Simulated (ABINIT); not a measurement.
# Cr2GeC (P6_3/mmc) in ABINIT: single point with PBE

Aim: the single point of Cr2GeC with PBE.

Everything below comes from runs of ABINIT 10.8.3 (patched build). Logs are shortened: lines on timing, memory, paths and dates and some standing lists are left out, and cuts for length are marked. The log counts tension as positive stress, the text compression.

## 1. The crystal as given

Symmetry: P6_3/mmc, No. 194, hexagonal system. The conventional cell has a = 2.982 Å, b = 2.982 Å, c = 12.217 Å, α = 90.00°, β = 90.00°, γ = 120.00°. Ge (site symmetry -6m2) has 6 Cr at 2.62 Å and 6 Ge at 2.98 Å as nearest neighbours. Around Cr (site symmetry 3m) lie 3 C at 2.03 Å. C (site symmetry -3m) has 6 Cr at 2.03 Å as nearest neighbours.

The cell comes from a database or a generator and needn't be the stable form of this composition.

## 2. Single point, PBE, collinear spin, ferromagnetic start

File run.abi:

```
# Pseudopotentials
pp_dirpath "./"
pseudos "Ge.GGA_PBE-JTH.xml, Cr.GGA_PBE-JTH.xml, C.GGA_PBE-JTH.xml"

# Structure
acell 3*1.0 Angstrom
rprim
     2.9820174295     0.0000000000     0.0000000000
    -1.4910087147     2.5825028484     0.0000000000
     0.0000000000     0.0000000000    12.2174298600
ntypat 3
znucl 32 24 6
natom 8
typat 1 1 2 2 2 2 3 3
xred
     0.3333333333     0.6666666667     0.7500000000
     0.6666666667     0.3333333333     0.2500000000
     0.6666666667     0.3333333333     0.9112248100
     0.3333333333     0.6666666667     0.0887751900
     0.3333333333     0.6666666667     0.4112248100
     0.6666666667     0.3333333333     0.5887751900
     0.0000000000     0.0000000000     0.0000000000
     0.0000000000     0.0000000000     0.5000000000

# Plane-wave basis
ecut 625.861884 eV
pawecutdg 45.0
pawxcdev 0

# k points
kptopt 1
ngkpt 10 10 3
nshiftk 1
shiftk 0.0 0.0 0.0

# Exchange and correlation
ixc 11

# Bands and occupations
nband 59
occopt 3
tsmear 0.05 eV

# Spin
nsppol 2
spinat
     0.0000000000     0.0000000000     0.0000000000
     0.0000000000     0.0000000000     0.0000000000
     0.0000000000     0.0000000000     5.0000000000
     0.0000000000     0.0000000000     5.0000000000
     0.0000000000     0.0000000000     5.0000000000
     0.0000000000     0.0000000000     5.0000000000
     0.0000000000     0.0000000000     0.0000000000
     0.0000000000     0.0000000000     0.0000000000

# SCF cycle
nstep 100
tolvrs 1.0e-9

# Output
iomode 3
prtwf 0
prteig 0
prtebands 0
enunit 1
prtden 1
prtvha 1
prtvclmb 1
prtpot 1
```

Potentials or basis: JTH PAW PBE v2.0.

Run with:

```sh
> mpirun --bind-to none -np 4 abinit run.abi > log 2>&1
```

run.abo:

```text
.Version 10.8.3 of ABINIT
 Symmetries : space group P6_3/m m c (#194); Bravais hP (primitive hexag.)
================================================================================
 Values of the parameters that define the memory need of the present run
     intxc =       0    ionmov =       0      iscf =      17    lmnmax =      18
     lnmax =       6     mgfft =     100  mpssoang =       3    mqgrid =    6972
     natom =       8  nloc_mem =       2    nspden =       2   nspinor =       1
    nsppol =       2      nsym =      24    n1xccc =       1    ntypat =       3
    occopt =       3   xclevel =       2
       mpw =        3381          nfft =       72900          nkpt =          28
Pmy_natom=         2
 PAW method is used; the additional fine FFT grid is defined by:
   mgfftf=       144    nfftf =    186624
================================================================================
================================================================================

--------------------------------------------------------------------------------
------------- Echo of variables that govern the present computation ------------
--------------------------------------------------------------------------------
 -outvars: echo values of preprocessed input variables --------
            acell      1.8897261259E+00  1.8897261259E+00  1.8897261259E+00 Bohr
              amu      7.26100000E+01  5.19961000E+01  1.20110000E+01
             ecut      2.30000000E+01 Hartree
           enunit           1
              ixc          11
         kptrlatt       10    0    0      0   10    0      0    0    3
          kptrlen      5.63519624E+01
            natom           8
            nband          59
            ngfft          27      27     100
          ngfftdg          36      36     144
             nkpt          28
           nspden           2
           nsppol           2
            nstep         100
             nsym          24
           ntypat           3
           occopt           3
        pawecutdg      4.50000000E+01 Hartree
         pawxcdev           0
        prtebands           0
           prteig           0
           prtpot           1
         prtvclmb           1
           prtvha           1
            prtwf           0
            rprim      2.9820174295E+00  0.0000000000E+00  0.0000000000E+00
                      -1.4910087147E+00  2.5825028484E+00  0.0000000000E+00
                       0.0000000000E+00  0.0000000000E+00  1.2217429860E+01
          spgroup         194
           spinat      0.0000000000E+00  0.0000000000E+00  0.0000000000E+00
                       0.0000000000E+00  0.0000000000E+00  0.0000000000E+00
                       0.0000000000E+00  0.0000000000E+00  5.0000000000E+00
                       0.0000000000E+00  0.0000000000E+00  5.0000000000E+00
                       0.0000000000E+00  0.0000000000E+00  5.0000000000E+00
                       0.0000000000E+00  0.0000000000E+00  5.0000000000E+00
                       0.0000000000E+00  0.0000000000E+00  0.0000000000E+00
                       0.0000000000E+00  0.0000000000E+00  0.0000000000E+00
           tolvrs      1.00000000E-09
           tsmear      1.83746611E-03 Hartree
[... 282 lines left out ...]
  15.43290   15.43290   16.27331
 prteigrs : prtvol=0 or 1, do not print more k-points.

--- !EnergyTerms
iteration_state     : {dtset: 1, }
comment             : Components of total free energy in Hartree
kinetic             :  7.87673516362669E+01
hartree             :  1.05211798001001E+02
xc                  : -2.71878933349562E+01
Ewald energy        : -3.81965278859982E+02
psp_core            :  2.27964231886260E+01
local_psp           : -3.26014799974448E+02
PAW spherical_terms : -2.39494788433916E+01
internal            : -5.52341878186884E+02
'-kT*entropy'       : -2.41047153500561E-03
total_energy        : -5.52344288658419E+02
total_energy_eV     : -1.50300537794459E+04
...

--- !EnergyTermsDC
iteration_state     : {dtset: 1, }
comment             : '"Double-counting" decomposition of free energy'
band_energy         : -4.87593288215576E+01
Ewald energy        : -3.81965278859982E+02
psp_core            :  2.27964231886260E+01
xc_dc               : -9.83361430294921E+01
PAW spherical_terms : -4.60775340989967E+01
internal            : -5.52341861621402E+02
'-kT*entropy'       : -2.41047153500561E-03
total_energy_dc     : -5.52344272092937E+02
total_energy_dc_eV  : -1.50300533286761E+04
...

--- !EnergyTermsWithPAWCore
iteration_state     : {dtset: 1, }
comment             : 'Components of total free energy, including PAW core contributions'
Total energy        : -8.47772284687318E+03
Total energy DC     : -8.47772283030770E+03
Total energy (eV)   : -2.30690590872644E+05
Total energy DC (eV): -2.30690590421874E+05
...

 Cartesian components of stress tensor (hartree/bohr^3)
  sigma(1 1)=  3.41792616E-04  sigma(3 2)=  0.00000000E+00
  sigma(2 2)=  3.41792618E-04  sigma(3 1)=  0.00000000E+00
  sigma(3 3)=  3.94030735E-04  sigma(2 1)= -7.01756848E-13

-Cartesian components of stress tensor (GPa)         [Pressure= -1.0568E+01 GPa]
- sigma(1 1)=  1.00558859E+01  sigma(3 2)=  0.00000000E+00
- sigma(2 2)=  1.00558860E+01  sigma(3 1)=  0.00000000E+00
- sigma(3 3)=  1.15927845E+01  sigma(2 1)= -2.06463993E-08

== END DATASET(S) ==============================================================
================================================================================

 -outvars: echo values of variables after computation  --------
            acell      1.8897261259E+00  1.8897261259E+00  1.8897261259E+00 Bohr
           etotal     -5.5234427209E+02
            fcart      1.3737507410E-28 -1.4138499899E-28 -8.6736173799E-19
                      -2.4488600166E-28  7.9313536020E-29 -8.6736173799E-19
                       2.8072297751E-28  3.2759938788E-28  2.2163678010E-02
                       3.7628824645E-28  4.9312328913E-28 -2.2163678010E-02
                      -1.9710336719E-28 -5.0002011835E-28  2.2163678010E-02
                      -2.4488600166E-28 -1.9655963273E-28 -2.2163678010E-02
                      -5.3755463779E-29 -3.1035731483E-29 -8.6736173799E-19
                      -5.3755463779E-29 -3.1035731483E-29 -8.6736173799E-19
            rprim      2.9820174295E+00  0.0000000000E+00  0.0000000000E+00
                      -1.4910087147E+00  2.5825028484E+00  0.0000000000E+00
                       0.0000000000E+00  0.0000000000E+00  1.2217429860E+01
           strten      3.4179261572E-04  3.4179261783E-04  3.9403073464E-04
                       0.0000000000E+00  0.0000000000E+00 -7.0175684831E-13
           xangst      3.3333426439E-11  1.7216685656E+00  9.1630723950E+00
                       1.4910087148E+00  8.6083428280E-01  3.0543574650E+00
                       1.4910087148E+00  8.6083428280E-01  1.1132825203E+01
                       3.3333426439E-11  1.7216685656E+00  1.0846046571E+00
                       3.3333426439E-11  1.7216685656E+00  5.0241102729E+00
                       1.4910087148E+00  8.6083428280E-01  7.1933195871E+00
                       2.4830283076E-16  4.7785902058E-17  1.3564071932E-15
                       2.4830283076E-16  4.7785902058E-17  6.1087149300E+00
             xred      3.3333333333E-01  6.6666666667E-01  7.5000000000E-01
                       6.6666666667E-01  3.3333333333E-01  2.5000000000E-01
                       6.6666666667E-01  3.3333333333E-01  9.1122481000E-01
                       3.3333333333E-01  6.6666666667E-01  8.8775190000E-02
                       3.3333333333E-01  6.6666666667E-01  4.1122481000E-01
                       6.6666666667E-01  3.3333333333E-01  5.8877519000E-01
                       9.2518585385E-17  1.8503717077E-17  1.1102230246E-16
                       9.2518585385E-17  1.8503717077E-17  5.0000000000E-01
 Calculation completed.
```

Run time: 8 min. Hardware: 4 MPI ranks of Arm Neoverse V1, shared host; peak memory 1 GiB.

Results:

- Free energy: -15030.0533 eV
- Pressure: -10.6 GPa
- Largest force: 1.140 eV/Å
- Band gap on the k mesh: none (metal or under the smearing width)
- Net moment: 3.12 μB per cell
- Site moments: Ge -0.02; Cr +0.77; C -0.05 μB
- Valence electrons inside the program's atomic spheres: Ge 12.36; Cr 12.17; C 2.44

Forces on the atoms (eV/Å):
```
Ge   0.000  0.000  0.000
Ge   0.000  0.000  0.000
Cr   0.000  0.000  1.140
Cr   0.000  0.000 -1.140
Cr   0.000  0.000  1.140
Cr   0.000  0.000 -1.140
C    0.000  0.000  0.000
C    0.000  0.000  0.000
```

Stress tensor (GPa, compression positive):
```
-10.06   0.00   0.00
  0.00 -10.06   0.00
  0.00   0.00 -11.59
```

Caveat: the moment fell far below its start of 5 μB, so a state of higher moment may lie lower in energy; forces of over 1 eV/Å show positions far from the minimum, so gaps and moduli don't describe the material at rest.

## 3. The reference run

An earlier run on the cell as given: functional PBE; potentials or basis JTH PAW PBE v2.0; cutoff 626 eV; k mesh 10 × 10 × 3; occupations fermi-dirac, width 0.05 eV; collinear spin, ferromagnetic start; starting moments [0.0, 0.0, 3.0, 3.0, 3.0, 3.0, 0.0, 0.0] μB.

- Pressure: -10.6 GPa
- Largest force: 1.140 eV/Å
- Band gap on the k mesh: none (metal or under the smearing width)
- Net moment: 3.12 μB per cell
- Site moments: Ge -0.02; Cr +0.77; C -0.05 μB
- Valence electrons inside the program's atomic spheres: Ge 12.36; Cr 12.17; C 2.44
